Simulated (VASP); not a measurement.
ZnPt:

```
CELL_PARAMETERS angstrom
2.86400 0.00000 0.00000
0.00000 2.86400 0.00000
0.00000 0.00000 3.51000
ATOMIC_POSITIONS crystal
Pt 0.00000 0.00000 0.00000
Zn 0.50000 0.50000 0.50000
```

```yaml
Program: VASP 6.6.1
Task: relaxation of cell and atoms
Functional: PBEsol
Potentials_or_basis: VASP PAW PBE potentials, release 64 (Pt, Zn)
Cutoff: 600 eV
k_mesh: 9 × 9 × 8
Occupations: fermi-dirac, width 0.05 eV
Spin: no spin polarisation
```

At the start: pressure -5.3 GPa; volume 14.40 Å³/atom.

**Question.** How do energy, volume and symmetry change on relaxing?

**Answer.** Over 8 steps the energy falls by 7.2 meV/atom and the volume is 13.99 Å³/atom (-2.8 %); space group P4/mmm (No. 123, to 0.05 Å).

Step by step:
```tsv
step	energy change (eV)	largest force (eV/Å)	pressure (GPa)	volume (Å³)
1	0.0000	0.0000	-5.33	28.79
2	0.0182	0.0000	9.48	26.84
3	-0.0140	0.0000	0.01	27.99
4	-0.0140	0.0000	0.08	27.97
5	-0.0143	0.0000	0.16	27.97
6	-0.0144	0.0000	0.19	27.96
7	-0.0143	0.0000	-0.53	28.04
8	-0.0144	0.0000	0.00	27.98
```

Final structure:
```
CELL_PARAMETERS angstrom
2.84523 0.00000 0.00000
0.00000 2.84523 0.00000
0.00000 0.00000 3.45639
ATOMIC_POSITIONS crystal
Pt 0.00000 0.00000 0.00000
Zn 0.50000 0.50000 0.50000
```

Caveat: the PAW data sets were made with another functional, which shifts forces and pressure a little.

The PBEsol cell relaxation behind this (2 atoms in its input) took 56 s (wall time) on one MPI rank of Intel Xeon 6975P-C (Granite Rapids). Launch command: `mpirun -np 1 vasp_std > vasp.out`. The host was shared with other jobs.
